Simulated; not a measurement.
# SnSe2: the effect of functional

The system is SnSe2.

```
Sn Se
1.0
     3.73320    0.00000    0.00000
    -1.86660    3.23305    0.00000
     0.00000    0.00000    6.01074
Sn Se
1 2
Direct
  0.00000 0.00000 0.00000
  0.66667 0.33333 0.75100
  0.33333 0.66667 0.24900
```

The cell isn't the ideal one: volume scaled by 0.94.

Alike in all runs:

- Program: an electronic-structure code
- Task: single point
- Potentials or basis: all-electron LAPW, scalar-relativistic
- Cutoff: 253 eV (chosen from the basis error)
- Basis error allowed: 0.002 eV/atom
- k mesh: 8 × 8 × 5
- Occupations: fermi-dirac, width 0.05 eV
- Spin: no spin polarisation

```tsv
functional	gap on the mesh (eV)	pressure (GPa)	largest force (eV/Å)
LDA	0.75	6.0	1.13
PBEsol	0.81	8.0	1.27
r2SCAN	?	?	?
```

Q: What does the run with functional r2SCAN give?

A: gap on the mesh 1.20 eV; pressure 9.4 GPa; largest force 1.20 eV/Å.

Caveats: spin-orbit coupling is left out, which moves the levels of the heavy elements; an odd mesh through Γ misses points on the zone boundary, where band edges often lie; forces of over 1 eV/Å show positions far from the minimum, so gaps and moduli don't describe the material at rest; this functional lacks dispersion, which binds the layers, so the pressure and a relaxed spacing across them are unreliable (some runs).

Wall-clock times with 3 atoms in the input: LDA single point, 13 s; r2SCAN single point, 15 s; PBEsol single point, 17 s. They ran on 2 threads of Arm Neoverse V1. Launch command of the longest: `dft run input.yaml --threads 2 --pin off --max-ram 6144MiB --backend cpu --events-out ev --progress --plain --runs-dir out`. Each time covers all that its run computed. The hosts were shared, and the program was a development build.
